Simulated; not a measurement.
## HfPt: changes ranked by their effect on the pressure

```yaml
crystal:
  lattice:
    - [3.23000, 0.00000, 0.00000]
    - [0.00000, 3.23000, 0.00000]
    - [0.00000, 0.00000, 3.23000]
  atoms:
    - { symbol: Hf, position: [0.00000, 0.00000, 0.00000] }
    - { symbol: Pt, position: [0.50000, 0.50000, 0.50000] }
```

Atom numbers follow the list: Hf1, Pt2.

The geometry is COD entry 1522741, unchecked; take it as a test cell.

These are results of an electronic-structure code, DFT, PBE, all-electron LAPW, scalar-relativistic, not measurements.

Sampling and basis: a Γ-centred 11×11×11 k mesh, Fermi–Dirac smearing of 0.03 eV, basis error target 1 meV/atom, no spin polarisation.

Spin–orbit coupling is off unless a change turns it on.

In this reference run the pressure is 21.2 GPa (positive in compression). Each change below is made alone, on the same k mesh, with fractional coordinates held unless an atom is moved; x, y and z are the Cartesian axes.

Question: One change shifts the pressure by -18.0 GPa. Which?
A. x and y strained by +4 %, z held
B. volume scaled by 0.975
C. functional r2scan
D. volume scaled by 1.025
E. atom 1 (Hf) moved by (0.0000, 0.0000, 0.1200) Å
F. functional pbesol

Answer: A. The others give: volume scaled by 0.975, +6.9 GPa; functional r2scan, -3.0 GPa; atom 1 (Hf) moved by (0.0000, 0.0000, 0.1200) Å, +1.2 GPa; functional pbesol, -8.1 GPa; volume scaled by 1.025, -6.1 GPa.

Cost: 7 timed runs behind this (inputs of 2 atoms) needed 16 s to 2.5 min of wall time each (median 24 s), on one thread of Intel Xeon 6975P-C (Granite Rapids), where recorded. Some hosts were shared with other jobs. The program was a development build.
